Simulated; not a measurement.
Input and command of a calculation (plane waves; scalar-relativistic PAW potentials unless the input names others):

```yaml
crystal:
  lattice:
    - [6.2503488, 0.0, 0.0]
    - [-3.1251744, 5.4129608433, 0.0]
    - [0.0, 0.0, 6.5521962]
  atoms:
    - { symbol: B, position: [0.3333333333, 0.6666666667, 0.2493582012] }
    - { symbol: B, position: [0.6666666667, 0.3333333333, 0.7436295621] }
    - { symbol: Br, position: [0.0511363882, 0.3661282709, 0.2522262068] }
    - { symbol: Br, position: [0.6784314641, 0.0435427322, 0.7501112055] }
    - { symbol: Br, position: [0.6338717291, 0.6850081173, 0.2522262068] }
    - { symbol: Br, position: [0.9564572678, 0.6348887319, 0.7501112055] }
    - { symbol: Br, position: [0.3149918827, 0.9488636118, 0.2522262068] }
    - { symbol: Br, position: [0.3651112681, 0.3215685359, 0.7501112055] }
basis:
  ecutwfc: 420
kpoints:
  mp_grid: { grid: [6, 6, 4] }
hamiltonian:
  xc: pbe
  dispersion: d3bj
scf:
  occupations: { method: gaussian, width: 0.005 }
  eigensolver: { kind: davidson }
output:
  forces: true
  eigenvalues: true
  stress: true
```

```bash
dft run input.yaml --threads 1 --pin off --max-ram 2560MiB --backend cpu --events-out ev --progress --plain --runs-dir out
```

Abridged log:
```
Basis set: ecut = 420 eV, 4353 PW (Γ), exchange–correlation on 90×90×90 points (8 copies of the dense FFT grid, shifted against one another)
Bands: 32, of which v1, the nominal top of the filled ones, is band 24 counted from 1 (23 counted from 0)
Symmetry: 3 space group operations
k-points: 30 of 144 (time reversal used)
SCF iter   1: F=—  HF=-17015.887045 eV  |F-HF|=—  |Δ(HF+E_count)|=         —  Δρ=9.16e-4  dr2=1.06e-3  ethr=1.77e-3  ⟨swp⟩=11.1  Hψ=4733  notcnv=0
SCF iter   2: F=—  HF=-17015.889212 eV  |F-HF|=—  |Δ(HF+E_count)|=   2.17e-3  Δρ=4.91e-4  dr2=2.95e-4  ethr=2.21e-6  ⟨swp⟩=7.1  Hψ=3926  notcnv=0  defer=87
SCF iter   3: F=—  HF=-17015.889522 eV  |F-HF|=—  |Δ(HF+E_count)|=   3.10e-4  Δρ=6.88e-5  dr2=1.08e-5  ethr=2.21e-8  ⟨swp⟩=2.9  Hψ=3818  notcnv=0
automatic band count: iteration 3 solves 28 bands in place of 32: the levels show a gap, and the empty bands left out lie too high to hold charge; the band table lists the bands solved (type scf.n_extra_bands for more)
SCF iter   4: F=—  HF=-17015.889533 eV  |F-HF|=—  |Δ(HF+E_count)|=   1.10e-5  Δρ=2.82e-5  dr2=1.43e-6  ethr=2.21e-8  ⟨swp⟩=3.0  Hψ=1811  notcnv=0
SCF iter   5: F=—  HF=-17015.889535 eV  |F-HF|=—  |Δ(HF+E_count)|=   2.31e-6  Δρ=8.10e-6  dr2=2.31e-7  ethr=2.97e-9  ⟨swp⟩=3.0  Hψ=2092  notcnv=0
SCF iter   6: F=-17015.889535 eV  HF=-17015.889535 eV  |F-HF|=1.03e-8  |Δ(HF+E_count)|=   9.42e-8  Δρ=3.16e-6  dr2=9.79e-9  ethr=4.82e-10  ⟨swp⟩=3.0  Hψ=2005  notcnv=0
SCF 1 converged in 6 iterations: F = -17015.889535 eV  dr2 = 9.79e-9
  Residual-converged pass: ⟨swp⟩=4.0  Hψ=2428  notcnv=0  max |occ|·‖R‖ = 6.4e-6 eV (tolerance 6.7e-6 eV) dr2=1.04e-8  dr2_onsite=1.76e-9  max |Δocc| = 0.0e0
SCF converged after 6 iterations
Free energy (F): -17015.889535 eV
Harris-Foulkes:  -17015.889535 eV  (|F-HF|=1.03e-8)
Internal energy: -17015.889535 eV  (E = F + TS)
E sigma→0 (E₀):  -17015.889535 eV
Fermi energy:    3.500947 eV
  E_disp       = -1.567008  (pairwise vdW)
--- Forces (eV/Å), atoms counted from 1 ---
  atom   1  B      0.00000000     0.00000000     0.05442694
  atom   2  B      0.00000000     0.00000000     0.16967598
  atom   3  Br    -0.94648506    -1.86847239    -0.03345599
  atom   4  Br     0.72250597    -1.11124393    -0.04124846
  atom   5  Br     2.09138709     0.11455609    -0.03345599
  atom   6  Br     0.60111249     1.18133049    -0.04124846
  atom   7  Br    -1.14490203     1.75391630    -0.03345599
  atom   8  Br    -1.32361845    -0.07008656    -0.04124846
--- Stress (GPa, compression-positive) ---
        7.518262       0.000000       0.000000
        0.000000       7.518262       0.000000
        0.000000       0.000000       0.799990
  P = ⅓ Tr σ = 5.2788 GPa (52.788 kbar)
```

Apart from outputs and empty bands, the input differs from a reference run on usual settings in scf.eigensolver.kind: not typed → "davidson"; scf.occupations.width: 0.02 → 0.005. The reference, at the same geometry (not necessarily relaxed), gave pressure 5.28 GPa, largest force 2.095 eV/Å, gap on the mesh 3.57 eV. This run converged in 6 SCF iterations (reference: 7) with an energy at zero smearing within 0.01 meV/atom of the reference's, pressure 5.28 GPa, largest force 2.095 eV/Å, gap on the mesh 3.57 eV.

It took 24 s on 1 thread of Arm Neoverse V1 (shared host), peak memory 0.42 GiB.